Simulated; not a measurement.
**Relaxation of InAs**

Method: DFT PBE, scalar-relativistic, plane waves, PAW. Settings: 420 eV cutoff, 12×12×6 k-mesh, Gaussian smearing of 0.10 eV, no spin polarisation.

What was changed in AlAs: Al → In on all its sites, cell and atoms relaxed.

Command:

```bash
dft run input.yaml --threads 1 --pin off --max-ram 2560MiB --backend cpu --events-out ev --progress --plain --runs-dir out
```

Input:

```yaml
crystal:
  lattice:
    - [4.2741428141, 0.0, 0.0]
    - [-2.1370714071, 3.7015162564, 0.0]
    - [0.0, 0.0, 7.0231930971]
  atoms:
    - { symbol: In, position: [0.3333333333, 0.6666666667, 0.0006951203] }
    - { symbol: In, position: [0.6666666667, 0.3333333333, 0.5006951203] }
    - { symbol: As, position: [0.3333333333, 0.6666666667, 0.3753048797] }
    - { symbol: As, position: [0.6666666667, 0.3333333333, 0.8753048797] }
basis:
  ecutwfc: 420
kpoints:
  mp_grid: { grid: [12, 12, 6] }
hamiltonian:
  xc: pbe
scf:
  occupations: { method: gaussian, width: 0.1 }
output:
  forces: true
  stress: true
  eigenvalues: true
relax:
  adjacent_minimum: "off"
  f_tol: 0.01
  max_steps: 60
  cell: { stress_tol: 0.1 }
```

F is the free energy. Steps run on the plane waves of an earlier cell, but the last one, and at times one on the way, on a freshly chosen basis, so a repeated geometry can differ a little in energy.

Steps:

```csv
step,F − F(1) (eV),largest force component (eV/Å),V (Å³/atom),P (GPa)
1,0.0000,0.019,27.778,3.55
2,-0.0632,0.010,30.327,-1.12
3,-0.0740,0.004,29.678,-0.14
4,-0.0742,0.001,29.597,-0.01
5,-0.0757,0.001,29.597,-0.01
```

Relaxed structure:

```yaml
crystal:
  lattice:
    - [4.36557, 0.00000, 0.00000]
    - [-2.18278, 3.78069, 0.00000]
    - [0.00000, 0.00000, 7.17287]
  atoms:
    - { symbol: In, position: [0.33333, 0.66667, 0.00073] }
    - { symbol: In, position: [0.66667, 0.33333, 0.50073] }
    - { symbol: As, position: [0.33333, 0.66667, 0.37527] }
    - { symbol: As, position: [0.66667, 0.33333, 0.87527] }
```

The structure is hexagonal, space group P6_3mc (No. 186). The conventional cell has a = 4.366 Å, b = 4.366 Å, c = 7.173 Å, α = 90.00°, β = 90.00°, γ = 120.00°. In (site symmetry 3m) has 4 As at 2.68 to 2.69 Å as nearest neighbours. As (site symmetry 3m) is surrounded by 4 In at 2.68 to 2.69 Å.

The run converged. It took 2.5 min on 1 thread of Intel(R) Xeon(R) Processor @ 2.70GHz (shared host), peak memory 0.54 GiB.